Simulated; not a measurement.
**GdFeSi: a single-point run**

Wanted: a converged single-point run for GdFeSi, and a check of what comes out. The structure is shown as the input types it.

Program: an electronic-structure code. Level of theory: DFT PBEsol, scalar-relativistic, plane waves, PAW; settings changed (as first typed). These are calculated values, not measurements.

2 further runs of the same task are left out: 2 that didn't finish. Runs told in other sessions of the task aren't counted.

### Step 1. Starting point

Symmetry: P4/nmm, No. 129, tetragonal system. Conventional cell: a = 3.988 Å, b = 3.988 Å, c = 6.562 Å, α = 90.00°, β = 90.00°, γ = 90.00°. Fe (site symmetry -4m2) has 4 Si at 2.30 Å in its first shell of neighbours. Si (site symmetry 4mm) has 4 Fe at 2.30 Å and 6 Gd at 2.97 to 3.34 Å in its first shell of neighbours. Around Gd (site symmetry 4mm) lie 4 Fe at 2.88 Å and 6 Si at 2.97 to 3.34 Å.

Structure file:

```xyz
12
Lattice="3.9882 3.9882 0.0000 3.9882 -3.9882 0.0000 0.0000 0.0000 -6.5620" Properties=species:S:1:pos:R:3 pbc="T T T"
Fe    3.9882    0.0000    0.0000
Fe    0.0000    0.0000    0.0000
Fe    1.9941    1.9941    0.0000
Fe    1.9941   -1.9941    0.0000
Si    3.9882    1.9941   -1.1497
Si    3.9882   -1.9941   -1.1497
Si    1.9941    0.0000   -5.4123
Si    5.9824    0.0000   -5.4123
Gd    3.9882    1.9941   -4.4909
Gd    3.9882   -1.9941   -4.4909
Gd    5.9824    0.0000   -2.0711
Gd    1.9941    0.0000   -2.0711
```

### Step 2. The calculation

Input file input.yaml:

```yaml
crystal:
  lattice:
    - [3.9882363217, 3.9882363217, 0.0]
    - [3.9882363217, -3.9882363217, 0.0]
    - [0.0, 0.0, -6.5619544877]
  atoms:
    - { symbol: Fe, position: [0.5, 0.5, 0.0], spin: 0.12 }
    - { symbol: Fe, position: [0.0, 0.0, 0.0], spin: 0.12 }
    - { symbol: Fe, position: [0.5, 0.0, 0.0], spin: 0.12 }
    - { symbol: Fe, position: [0.0, 0.5, 0.0], spin: 0.12 }
    - { symbol: Si, position: [0.75, 0.25, 0.1752039636] }
    - { symbol: Si, position: [0.25, 0.75, 0.1752039636] }
    - { symbol: Si, position: [0.25, 0.25, 0.8247960364] }
    - { symbol: Si, position: [0.75, 0.75, 0.8247960364] }
    - { symbol: Gd, position: [0.75, 0.25, 0.6843843259], spin: 7.72 }
    - { symbol: Gd, position: [0.25, 0.75, 0.6843843259], spin: 7.72 }
    - { symbol: Gd, position: [0.75, 0.75, 0.3156156741], spin: 7.72 }
    - { symbol: Gd, position: [0.25, 0.25, 0.3156156741], spin: 7.72 }
basis:
  ecutwfc: 420
  ecutrho_ratio: 1
kpoints:
  mp_grid: { grid: [4, 4, 4] }
hamiltonian:
  xc: pbesol
scf:
  occupations: { method: gaussian, width: 0.05 }
  lower_state_search: "off"
  max_iter: 100
output:
  forces: true
  eigenvalues: true
  stress: true
magnetization:
  spin_polarized: true
```

Command:

```
> dft run input.yaml --threads 8 --pin off --max-ram 14336MiB --backend cpu --events-out ev --progress --plain --runs-dir out
```

Q: Will this input give a usable result? If not, why, and what should change?

The program finished normally, with warnings (cutoff below recommended). Its log warns: «basis.ecutrho_ratio = 1 (ecutrho = 420 eV) is below the records' recommended 1680 eV»

The suspect setting: basis.ecutrho_ratio is 1. The density grid can't hold the products of the orbitals.

The test: delete basis.ecutrho_ratio (the default then holds).

Of two timed runs behind this (inputs of 12 atoms), the shorter took 15 s of wall time and the longer 17 s, on 8 threads of Arm Neoverse V2. Among them: PBEsol single point, 15 s. The hosts were shared, and the program was a development build.
